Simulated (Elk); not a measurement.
MgS:

```
S Mg
1.0
     0.00000    2.83312    2.83312
     2.83312    0.00000    2.83312
     2.83312    2.83312    0.00000
S Mg
1 1
Cartesian
  1.4166 1.4166 1.4166
  0.0000 0.0000 0.0000
```

The cell comes from a database or a generator and needn't be the stable form of this composition.

Base run:

| Quantity | Value |
| --- | --- |
| Program | Elk 11.2.3 (patched build) |
| Functional | LDA |
| Potentials or basis | APW+lo |
| rgkmax | 8 |
| k mesh | 8 × 8 × 8 |
| Occupations | fermi-dirac, width 0.05 eV |
| Spin | no spin polarisation |

Its results: band gap on the k mesh 3.17 eV, direct.

Problem. The run is repeated on the same cell with these changes: functional from LDA to PBEsol. What comes out?

Solution. Band gap on the k mesh 3.29 eV, direct.

Time and hardware: two timed runs behind this (inputs of 2 atoms) needed 44 s of wall time each, on 2 threads of Intel Xeon at 2.5 GHz (Skylake/Cascade Lake). The hosts were shared with other jobs, which can slow a run.
